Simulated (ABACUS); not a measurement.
# Pa (P-1) in ABACUS: convergence with basis

Aim: find how far basis must go before the results for Pa settle, at PBE. This setting moves, with any that are tied to it; all else stays.

Program: ABACUS 3.10.1. These are calculated values, not measurements. Logs are shortened: lines on timing, memory, paths and dates and some standing lists are left out, and cuts for length are marked.

## Step 1: The cell of the first run

The typed cell holds 1 atom: a = 3.265 Å, b = 3.197 Å, c = 3.228 Å, α = 106.22°, β = 105.36°, γ = 118.83°.

The cell isn't the ideal one: cell strained at random.

## Step 2: With basis SZ

INPUT reads:

```
INPUT_PARAMETERS
suffix              Pa
calculation         scf
basis_type          lcao
pseudo_dir          ./
orbital_dir         ./
symmetry            1
dft_functional      pbe
ecutwfc             100
pseudo_rcut         7
nspin               1
nbands              16
ks_solver           genelpa
smearing_method     fd
smearing_sigma      0.00734986
scf_thr             1e-07
scf_nmax            100
mixing_type         broyden
mixing_beta         0.7
cal_force           1
cal_stress          1
out_mul             1
```

STRU reads:

```
ATOMIC_SPECIES
Pa 231.0359 Pa.upf

NUMERICAL_ORBITAL
Pa_confined-atom_8au_2s1p2d1f.orb

LATTICE_CONSTANT
1.8897261246

LATTICE_VECTORS
-1.9775280000 1.9832420000 1.6773860000
1.9157280000 -1.9898500000 1.6104840000
1.9405740000 1.9528960000 -1.6853950000

ATOMIC_POSITIONS
Direct

Pa
0.0
1
-0.0079290000 0.0366440000 -0.0066820000 1 1 1
```

KPT reads:

```
K_POINTS
0
Gamma
8 8 8 0 0 0
```

Potentials or basis: PseudoDojo NC SR 0.4.1 PBE standard, unnamed-code NC actinides, SZ LCAO (the cutoffs set its grid).

Run with:

```sh
$ OMP_NUM_THREADS=1 mpirun -np 4 abacus > log
```

It took 6.2 s on 4 MPI ranks of Intel Xeon Platinum 8488C (Sapphire Rapids), shared host; peak memory 0.44 GiB.

What came out:

| Quantity | Value |
| --- | --- |
| Free energy | -5259.8144 eV |
| Pressure | 8.6 GPa |
| Band gap on the k mesh | none (metal or under the smearing width) |

## Step 3: With basis DZP

INPUT is that of step 2.

Changes to STRU since step 2:

```diff
@@ -4,3 +4,3 @@
 NUMERICAL_ORBITAL
-Pa_confined-atom_8au_2s1p2d1f.orb
+Pa_confined-atom_8au_3s2p3d2f.orb
```

KPT is that of step 2.

Potentials or basis: PseudoDojo NC SR 0.4.1 PBE standard, unnamed-code NC actinides, DZP LCAO (the cutoffs set its grid).

Run with:

```sh
$ OMP_NUM_THREADS=1 mpirun -np 4 abacus > log
```

It took 12 s on 4 MPI ranks of Intel Xeon Platinum 8488C (Sapphire Rapids), shared host; peak memory 0.48 GiB.

Results:

* Free energy: -5260.1912 eV
* Pressure: 0.6 GPa
* Band gap on the k mesh: none (metal or under the smearing width)

## Step 4: With basis TZDP

INPUT is that of step 3.

Changes to STRU since step 3:

```diff
@@ -4,3 +4,3 @@
 NUMERICAL_ORBITAL
-Pa_confined-atom_8au_3s2p3d2f.orb
+Pa_confined-atom_8au_4s3p4d3f.orb
```

KPT is that of step 3.

Potentials or basis: PseudoDojo NC SR 0.4.1 PBE standard, unnamed-code NC actinides, TZDP LCAO (the cutoffs set its grid).

Run with:

```sh
$ OMP_NUM_THREADS=1 mpirun -np 4 abacus > log
```

Wall time 21 s (4 MPI ranks of Intel Xeon Platinum 8488C (Sapphire Rapids), shared host); peak memory 0.6 GiB.

It converged, with:

- Free energy: -5260.3140 eV
- Pressure: -0.6 GPa
- Band gap on the k mesh: none (metal or under the smearing width)

## Step 5: With basis pw

INPUT reads:

```
INPUT_PARAMETERS
suffix              Pa
calculation         scf
basis_type          pw
pseudo_dir          ./
symmetry            1
dft_functional      pbe
ecutwfc             100
pseudo_rcut         7
nspin               1
nbands              16
ks_solver           dav
smearing_method     fd
smearing_sigma      0.00734986
scf_thr             1e-08
scf_nmax            100
mixing_type         broyden
mixing_beta         0.7
cal_force           1
cal_stress          1
kpar                4
```

Changes to STRU since step 4:

```diff
@@ -2,5 +2,2 @@
 Pa 231.0359 Pa.upf
-
-NUMERICAL_ORBITAL
-Pa_confined-atom_8au_4s3p4d3f.orb
```

KPT is that of step 4.

Potentials or basis: PseudoDojo NC SR 0.4.1 PBE standard, unnamed-code NC actinides, plane waves.

Run with:

```sh
$ OMP_NUM_THREADS=1 mpirun -np 4 abacus > log
```

running log:

```text
[... set-up lines left out ...]
 PW ALGORITHM --------------- ION=   1  ELEC=   1--------------------------------

 Density error is 0.546677308653
                          Error Threshold = 0.01
----------------------------------------------------------
     Energy           Rydberg                 eV
----------------------------------------------------------
 E_KohnSham     -386.4414151384      -5257.8051890653
 E_Harris       -397.4495676966      -5407.5787883111
 E_Fermi        1.8892077946         25.7039907128
----------------------------------------------------------

 PW ALGORITHM --------------- ION=   1  ELEC=   2--------------------------------

 Density error is 0.229921388093
                          Error Threshold = 0.00237685786371
----------------------------------------------------------
     Energy           Rydberg                 eV
----------------------------------------------------------
 E_KohnSham     -386.5661558860      -5259.5023740053
 E_Harris       -379.7594681932      -5166.8926368777
 E_Fermi        1.7225845327         23.4369649309
----------------------------------------------------------

 PW ALGORITHM --------------- ION=   1  ELEC=   3--------------------------------

 Density error is 0.0110226417286
                          Error Threshold = 0.000999658209098
----------------------------------------------------------
     Energy           Rydberg                 eV
----------------------------------------------------------
 E_KohnSham     -386.6286883379      -5260.3531716617
 E_Harris       -388.1221715312      -5280.6730529571
 E_Fermi        1.8065681364         24.5796204809
----------------------------------------------------------

 PW ALGORITHM --------------- ION=   1  ELEC=   4--------------------------------

 Density error is 0.000615050932978
                          Error Threshold = 4.7924529255e-05
----------------------------------------------------------
     Energy           Rydberg                 eV
----------------------------------------------------------
 E_KohnSham     -386.6321605570      -5260.4004136260
 E_Harris       -386.2821043067      -5255.6376540012
 E_Fermi        1.7883410309         24.3316279880
----------------------------------------------------------

 PW ALGORITHM --------------- ION=   1  ELEC=   5--------------------------------

 Density error is 2.45958649911e-05
                          Error Threshold = 2.67413449121e-06
----------------------------------------------------------
     Energy           Rydberg                 eV
----------------------------------------------------------
 E_KohnSham     -386.6323034190      -5260.4023573629
 E_Harris       -386.5635318929      -5259.4666727486
 E_Fermi        1.7914229055         24.3735590432
----------------------------------------------------------

 PW ALGORITHM --------------- ION=   1  ELEC=   6--------------------------------

 Density error is 3.17178940014e-06
                          Error Threshold = 1.0693854344e-07
----------------------------------------------------------
     Energy           Rydberg                 eV
----------------------------------------------------------
 E_KohnSham     -386.6323184922      -5260.4025624440
 E_Harris       -386.6577135616      -5260.7480800902
 E_Fermi        1.7922363426         24.3846264227
----------------------------------------------------------

 PW ALGORITHM --------------- ION=   1  ELEC=   7--------------------------------

 Density error is 2.47608164995e-08
                          Error Threshold = 1.37903886962e-08
----------------------------------------------------------
     Energy           Rydberg                 eV
----------------------------------------------------------
 E_KohnSham     -386.6323193253      -5260.4025737795
 E_Harris       -386.6303628455      -5260.3759545066
 E_Fermi        1.7919635044         24.3809142684
----------------------------------------------------------

 PW ALGORITHM --------------- ION=   1  ELEC=   8--------------------------------

 Density error is 2.82323585354e-09
                          Error Threshold = 1.07655723911e-10
----------------------------------------------------------
     Energy           Rydberg                 eV
----------------------------------------------------------
 E_KohnSham     -386.6323193612      -5260.4025742683
 E_KS(sigma->0) -386.6288382358      -5260.3552111272
 E_Harris       -386.6330238074      -5260.4121587502
 E_band         -39.2412622968       -533.9047639491
 E_one_elec     -139.2048090676      -1893.9785923214
 E_Hartree      70.6514256067        961.2619600748
 E_xc           -41.6661657095       -566.8972674616
 E_Ewald        -276.4058079400      -3760.6939482778
 E_entropy(-TS) -0.0069622508        -0.0947262823
 E_descf        0.0000000000         0.0000000000
 E_exx          0.0000000000         0.0000000000
 E_Fermi        1.7919942810         24.3813330056
----------------------------------------------------------

 charge density convergence is achieved
 final etot is -5260.4025743 eV
 EFERMI = 24.381333006 eV

 STATE ENERGY(eV) AND OCCUPATIONS    NSPIN == 1
 1/65 kpoint (Cartesian) = 0.0000 0.0000 0.0000 (2849 pws)
       1       -65.2661     0.00390625
       2       -65.2173     0.00390625
       3       -65.2072     0.00390625
       4       -65.2032     0.00390625
       5       -65.1971     0.00390625
       6       -17.5895     0.00390625
[... 8 lines left out ...]
      15        26.2438    3.18393e-11
      16        26.3934    7.13964e-12

 2/65 kpoint (Cartesian) = 0.0010453 0.031844 0.038102 (2842 pws)
       1       -65.2662     0.00781250
       2       -65.2171     0.00781250
       3       -65.2072     0.00781250
       4       -65.2031     0.00781250
       5       -65.1963     0.00781250
       6       -17.5108     0.00781250
[... 8 lines left out ...]
      15        26.0723    3.54034e-10
      16        26.2361    6.88415e-11

 3/65 kpoint (Cartesian) = 0.0020906 0.063689 0.076204 (2848 pws)
       1       -65.2665     0.00781250
       2       -65.2165     0.00781250
       3       -65.2072     0.00781250
       4       -65.2027     0.00781250
       5       -65.1944     0.00781250
       6       -17.3150     0.00781250
[... 8 lines left out ...]
      15        25.6899    1.62167e-08
      16        26.1387    1.82209e-10

 4/65 kpoint (Cartesian) = 0.0031359 0.095533 0.11431 (2847 pws)
       1       -65.2669     0.00781250
       2       -65.2159     0.00781250
       3       -65.2073     0.00781250
       4       -65.2024     0.00781250
       5       -65.1925     0.00781250
       6       -17.1104     0.00781250
[... 8 lines left out ...]
      15        25.9808    8.83446e-10
      16        26.4143    1.15836e-11

 5/65 kpoint (Cartesian) = 0.0041813 0.12738 0.15241 (2850 pws)
       1       -65.2670     0.00390625
       2       -65.2157     0.00390625
       3       -65.2073     0.00390625
       4       -65.2022     0.00390625
       5       -65.1917     0.00390625
       6       -17.0228     0.00390625
[... 8 lines left out ...]
      15        26.2358    3.45102e-11
      16        26.4963    2.55020e-12

 6/65 kpoint (Cartesian) = 0.033169 0.00039003 0.038643 (2854 pws)
       1       -65.2662     0.00781250
       2       -65.2174     0.00781250
       3       -65.2068     0.00781250
       4       -65.2031     0.00781250
       5       -65.1962     0.00781250
       6       -17.5045     0.00781250
[... 8 lines left out ...]
      15        26.1147    2.31710e-10
      16        26.2436    6.38478e-11

[... levels at 59 further k points ...]

------------------------------------------------------------------------------------------
 TOTAL-FORCE (eV/Angstrom)
------------------------------------------------------------------------------------------
                       Pa1         0.0000000000         0.0000000000         0.0000000000
------------------------------------------------------------------------------------------

----------------------------------------------------------------
 TOTAL-STRESS (KBAR)
----------------------------------------------------------------
         2.9040234061         4.9023655724        11.2327650270
         4.9023655724         7.1902418546         2.5144245881
        11.2327650270         2.5144245881       -28.7040652775
----------------------------------------------------------------
 TOTAL-PRESSURE: -6.203267 KBAR

 --------------------------------------------
 !FINAL_ETOT_IS -5260.4025742683443241 eV
 --------------------------------------------
```

stdout:

```text
[... set-up lines left out ...]
 Self-consistent calculations for electrons
 ---------------------------------------------------------
 SPIN    KPOINTS         PROCESSORS  THREADS
 1       260             4           4
 ---------------------------------------------------------
[... 21 lines left out ...]
 TOTAL-STRESS (KBAR)
----------------------------------------------------------------
         2.9040234061         4.9023655724        11.2327650270
         4.9023655724         7.1902418546         2.5144245881
        11.2327650270         2.5144245881       -28.7040652775
----------------------------------------------------------------
 TOTAL-PRESSURE: -6.203267 KBAR
```

Run time: 52 s. Hardware: 4 MPI ranks of Intel Xeon Platinum 8488C (Sapphire Rapids), shared host; peak memory 0.52 GiB.

What came out:

```yaml
Free_energy: -5260.4026 eV
Pressure: -0.6 GPa
Band_gap_on_the_k_mesh: none (metal or under the smearing width)
```

## Step 6: Summary

| basis | energy less the tightest run, at zero smearing (meV/atom) | pressure (GPa) | SCF cycles | CPU time (s) |
| --- | --- | --- | --- | --- |
| SZ | 589.94 | 8.59 | 10 | 24 |
| DZP | 212.27 | 0.61 | 10 | 46 |
| TZDP | 89.12 | -0.56 | 11 | 85 |
| pw | 0.00 | -0.62 | 8 | 210 |

Against the tightest run, the pressure stays within 0.1 GPa from TZDP on. Not settled before the last step: the energy (to 1 meV/atom). The tightest run that finished is the yardstick and may itself not be fully converged.

Caveats: spin-orbit coupling is left out, which moves the levels of the heavy elements.
